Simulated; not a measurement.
# TePd under changes of volume

One of the cells (21.171 Å³/atom); the others are scaled copies at fixed shape and fractional positions:

```
Te Pd
1.0
     4.15210    0.00000    0.00000
    -2.07605    3.59582    0.00000
     0.00000    0.00000    5.67190
Te Pd
2 2
Direct
  0.66667 0.33333 0.75000
  0.33333 0.66667 0.25000
  0.00000 0.00000 0.50000
  0.00000 0.00000 0.00000
```

| Item | Value |
| --- | --- |
| Program | unnamed code |
| Functional | r2SCAN |
| Potentials or basis | all-electron LAPW, scalar-relativistic |
| Cutoff | 237 eV (chosen from the basis error) |
| Basis error allowed | 0.002 eV/atom |
| k mesh | 7 × 7 × 5 |
| Occupations | fermi-dirac, width 0.05 eV |
| Spin | no spin polarisation |

| volume (Å³/atom) | energy over the lowest point (meV/atom) | pressure (GPa) |
| --- | --- | --- |
| 19.900 | 61.35 | 11.7 |
| 20.324 | ? | ? |
| 20.747 | 16.26 | 5.6 |
| 21.171 | 4.95 | 3.0 |
| 21.594 | 0.00 | 0.8 |
| 22.018 | 0.71 | -1.2 |
| 22.441 | 6.42 | -3.0 |

Task: What does the run at 20.324 Å³/atom give?

Result: Energy over the lowest point 34.76 meV/atom; pressure 8.5 GPa.

Worked out: A Birch-Murnaghan fit of order 3 (a polynomial in V^(-2/3)) to the other rows has its minimum at 21.75 Å³/atom with B0 = V·E''(V) = 105 GPa and B' = 5.2 at fixed shape and positions, which overstates the stiffness. It gives 34.73 meV/atom at 20.324 Å³/atom, against the run's 34.76, and -dE/dV = 8.5 GPa, against 8.5.

Energies are extrapolated to zero smearing.

The runs don't all hold the same shells in valence.

Time and hardware: 7 timed runs behind this (r2SCAN single point; inputs of 4 atoms) needed 11 to 14 s of wall time each (median 12 s), on 2 threads of AMD EPYC 7R43 (Zen 3). Launch command: `dft run input.yaml --threads 2 --pin off --max-ram 8192MiB --backend cpu --events-out ev --progress --plain --runs-dir out`. The hosts were shared, so the times are rough. The program was a development build.
